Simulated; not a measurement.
Li2GeF6: do the settings matter for the field gradients?

This input was run with an electronic-structure code:

```yaml
crystal:
  lattice:
    - [8.3334207176, 0.0, 0.0]
    - [-4.1667103588, 7.2169540418, 0.0]
    - [0.0, 0.0, 4.5355470001]
  atoms:
    - { symbol: Li, position: [0.700153765, 0.0, 0.0] }
    - { symbol: Li, position: [0.63451188, 0.63451188, 0.5] }
    - { symbol: Li, position: [0.0, 0.36548812, 0.5] }
    - { symbol: Li, position: [0.36548812, 0.0, 0.5] }
    - { symbol: Li, position: [0.0, 0.700153765, 0.0] }
    - { symbol: Li, position: [0.299846235, 0.299846235, 0.0] }
    - { symbol: Ge, position: [0.6666666667, 0.3333333333, 0.010028305] }
    - { symbol: Ge, position: [0.3333333333, 0.6666666667, 0.989971695] }
    - { symbol: Ge, position: [0.0, 0.0, 0.5] }
    - { symbol: F, position: [0.09724638, 0.20693553, 0.723314935] }
    - { symbol: F, position: [0.10968915, 0.90275362, 0.723314935] }
    - { symbol: F, position: [0.79306447, 0.89031085, 0.723314935] }
    - { symbol: F, position: [0.45952063, 0.22240463, 0.785807975] }
    - { symbol: F, position: [0.77759537, 0.237116, 0.785807975] }
    - { symbol: F, position: [0.762884, 0.54047937, 0.785807975] }
    - { symbol: F, position: [0.237116, 0.77759537, 0.214192025] }
    - { symbol: F, position: [0.54047937, 0.762884, 0.214192025] }
    - { symbol: F, position: [0.22240463, 0.45952063, 0.214192025] }
    - { symbol: F, position: [0.42174759, 0.5488723, 0.764872335] }
    - { symbol: F, position: [0.4511277, 0.87287529, 0.764872335] }
    - { symbol: F, position: [0.12712471, 0.57825241, 0.764872335] }
    - { symbol: F, position: [0.87287529, 0.4511277, 0.235127665] }
    - { symbol: F, position: [0.57825241, 0.12712471, 0.235127665] }
    - { symbol: F, position: [0.5488723, 0.42174759, 0.235127665] }
    - { symbol: F, position: [0.20693553, 0.09724638, 0.276685065] }
    - { symbol: F, position: [0.90275362, 0.10968915, 0.276685065] }
    - { symbol: F, position: [0.89031085, 0.79306447, 0.276685065] }
kpoints:
  mp_grid: { grid: [4, 4, 5] }
scf:
  occupations: { method: fermi_dirac, width: 0.02 }
hamiltonian:
  xc: pbe
  pseudopotentials: { kind: paw }
output:
  forces: true
  stress: true
  populations: true
  efg:
    quadrupole_moments_barn: { Li: -0.0401, Ge: -0.196 }
    contact_densities: true
total_charge: -1
```

It converged. Of its output the block on the nuclei alone is shown, without the SCF iterations, energies, forces and stress (one atom of each set):

```
--- PAW observables at the nuclei: V_zz in 10²¹ V/m², potentials from the cell's mean, atoms counted from 1 ---
  atom   1  Li V_zz =    -0.033460   η = 0.1215   by run symmetry: allowed   C_q = +0.0324 MHz
            electrostatic potential = -167.803530 V   contact ρ = 94.511806 e/Å³
  atom   2  Li V_zz =    -0.028498   η = 0.7399   by run symmetry: allowed   C_q = +0.0276 MHz
            electrostatic potential = -167.597188 V   contact ρ = 94.443114 e/Å³
  atom   7  Ge V_zz =    +0.794266   η = 0.0000   by run symmetry: allowed   C_q = -3.7642 MHz
            electrostatic potential = -4316.691654 V   contact ρ = 210218.502313 e/Å³
  atom   9  Ge V_zz =    +0.856279   η = 0.0000   by run symmetry: allowed   C_q = -4.0581 MHz
            electrostatic potential = -4316.604893 V   contact ρ = 210217.113678 e/Å³
  atom  10  F  V_zz =   +11.521863   η = 0.3304   by run symmetry: allowed
            electrostatic potential = -735.645930 V   contact ρ = 3127.805820 e/Å³
  atom  13  F  V_zz =   +11.628258   η = 0.3506   by run symmetry: allowed
            electrostatic potential = -735.739598 V   contact ρ = 3127.877908 e/Å³
  atom  19  F  V_zz =   +11.827924   η = 0.3278   by run symmetry: allowed
            electrostatic potential = -735.747639 V   contact ρ = 3127.805396 e/Å³
```

Q: Can these gradients be trusted, and how do they compare with a run on standard settings?

A: Only as results of these settings. Against the standard input the change is `total_charge`: not typed → -1. A site carries the number of its first atom; V_zz in 10²¹ V/m².

| site | atom | V_zz standard | η standard | V_zz here | η here |
| --- | --- | --- | --- | --- | --- |
| Li1 | 1 | -0.036 | 0.29 | -0.033 | 0.12 |
| Li2 | 2 | -0.031 | 0.80 | -0.028 | 0.74 |
| Ge7 | 7 | 0.81 | 0.00 | 0.79 | 0.00 |
| Ge9 | 9 | 0.88 | 0.00 | 0.86 | 0.00 |
| F10 | 10 | 13.18 | 0.28 | 11.52 | 0.33 |
| F13 | 13 | 13.37 | 0.30 | 11.63 | 0.35 |
| F19 | 19 | 13.52 | 0.28 | 11.83 | 0.33 |

The largest change of V_zz is on F13, from 13.37 to 11.63. In per cent, |V_zz| changes by -13 to -12 on F (all sites that start above 2). The changed cell holds a charge of -1 on a uniform background, so it isn't the neutral crystal. It has an odd number of electrons and no spin polarisation, so the extra carrier is shared by both spins and spread out, where a real one carries spin and can localise. At these positions the changed run has forces up to 1.4 eV/Å, so its atoms aren't at their own equilibrium. The gap no longer holds the Fermi energy in the changed run, so its gradients also hang on the k-mesh and the smearing. SCF iterations: 7 and 8.

On the reference run: At this cell the PBE pressure is 6 GPa, so with PBE the cell would grow if it were relaxed. The entry's cell may itself be off. The largest force is 0.3 eV/Å, so the atoms aren't at the calculated equilibrium and relaxing them would move these values.

Of two timed runs behind this (inputs of 27 atoms), the shorter took 80 s of wall time and the longer 83 s, on one thread of Arm Neoverse V1. Launch command: `dft run input.yaml --threads 1 --pin off --max-ram 2560MiB --backend cpu --events-out ev --progress --plain --runs-dir out`. The hosts were shared, so the times are rough. The program was a development build.
